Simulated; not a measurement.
# Property card for InGaAs$_{2}$

Theory: DFT PBEsol, scalar-relativistic, plane waves, PAW.

Settings: cutoff 420 eV, Γ-centred mesh 12×12×12 on the computed 4-atom cell, Gaussian smearing of 0.10 eV; no spin polarisation.

The structure is relaxed at this level of theory with its symmetry kept. Whether it is the stable form of this composition wasn't checked.

Space group R3m:H (No. 160). a = 4.153 Å, b = 4.153 Å, c = 20.424 Å, α = 90.00°, β = 90.00°, γ = 120.00°
| atom | site | symmetry | x | y | z |
| --- | --- | --- | --- | --- | --- |
| In | 3a | 3m | 0.3333 | 0.6667 | 0.0423 |
| Ga | 3a | 3m | 0.6667 | 0.3333 | 0.2083 |
| As | 3a | 3m | 0.6667 | 0.3333 | 0.3281 |
| As | 3a | 3m | 0.3333 | 0.6667 | 0.1713 |

| Item | Value |
| --- | --- |
| Space group | R3m (No. 160) |
| Volume per atom | 25.42 Å³ |
| Formation energy from the elements' standard states (uncorrected) | -0.230 eV/atom |
| Kohn–Sham band gap | zero, with almost no states at the Fermi level |
| Density of states at the Fermi level | 0.00 states/eV per cell (so small that it hangs on the mesh: a semimetal, or crossings between mesh points) |
| Löwdin character within 0.5 eV of the Fermi level | As 4p 80 %, In 5p 10 % |
| Bader charges (e) | In (1 in the cell) 0.69, Ga (1 in the cell) 0.65, As (1 in the cell) -0.70, As (1 in the cell) -0.65 |

Cost: 4 timed runs behind this took 4.8 s to 2.4 min of wall time each, on 1 to 4 threads of Intel Xeon 6975P-C (Granite Rapids), where recorded. For example: PBEsol single point, 2.4 min on one thread. Launch command of the longest: `dft run input.yaml --threads 1 --pin off --max-ram 2560MiB --backend cpu --events-out ev --progress --plain --runs-dir out`. Some hosts were shared with other jobs. The program was a development build.
